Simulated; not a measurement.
# Relaxation of TlI

Method: DFT r2SCAN, scalar-relativistic, plane waves, PAW. Settings: 500 eV cutoff, 10×10×10 k-mesh, Gaussian smearing of 0.01 eV, no spin polarisation.

What was changed: relaxed at 30 GPa.

Spin–orbit coupling is left out, which can shift energies with elements as heavy as these.

Other phases may be more stable at this pressure.

Command:

```bash
dft run input.yaml --threads 1 --pin off --max-ram 2560MiB --backend cpu --events-out ev --progress --plain --runs-dir out
```

Input:

```yaml
crystal:
  lattice:
    - [3.7052466055, 0.0, 0.0]
    - [0.0, 3.7052466055, 0.0]
    - [0.0, 0.0, 3.7052466055]
  atoms:
    - { symbol: Tl, position: [0.0, 0.0, 0.0] }
    - { symbol: I, position: [0.5, 0.5, 0.5] }
basis:
  ecutwfc: 500
kpoints:
  mp_grid: { grid: [10, 10, 10] }
hamiltonian:
  xc: r2scan
scf:
  occupations: { method: gaussian, width: 0.01 }
output:
  forces: true
  stress: true
  eigenvalues: true
relax:
  adjacent_minimum: "off"
  f_tol: 0.008
  max_steps: 50
  cell: { stress_tol: 0.08, p_target: 30.0 }
```

F is the free energy. Steps run on the plane waves of an earlier cell, but the last one, and at times one on the way, on a freshly chosen basis, so a repeated geometry can differ a little in energy. The relaxation lowers the enthalpy F + PV at the target pressure, so F itself can rise.

At step 2 F + PV rises: a step can overshoot before the optimiser corrects it.

Steps:

```tsv
step	F − F(1) (eV)	largest force component (eV/Å)	V (Å³/atom)	P (GPa)
1	0.0000	0.000	25.434	22.52
2	1.4026	0.000	21.859	42.44
3	0.4744	0.000	23.963	29.34
4	0.5236	0.000	23.831	30.12
5	0.5162	0.000	23.850	30.00
6	0.5165	0.000	23.850	29.99
```

Relaxed structure:

```xyz
2
Lattice="3.6267 0.0000 0.0000 0.0000 3.6267 0.0000 0.0000 0.0000 3.6267" Properties=species:S:1:pos:R:3 pbc="T T T"
Tl    0.0000    0.0000    0.0000
I     1.8133    1.8133    1.8133
```

The structure is cubic, space group Pm-3m (No. 221). The conventional cell has a = 3.627 Å, b = 3.627 Å, c = 3.627 Å, α = 90.00°, β = 90.00°, γ = 90.00°. Tl (site symmetry m-3m) has 8 I at 3.14 Å as nearest neighbours. I (site symmetry m-3m) is surrounded by 8 Tl at 3.14 Å.

The run converged. Time: 52 s on 1 thread of Arm Neoverse V1 (shared host), peak memory 0.49 GiB.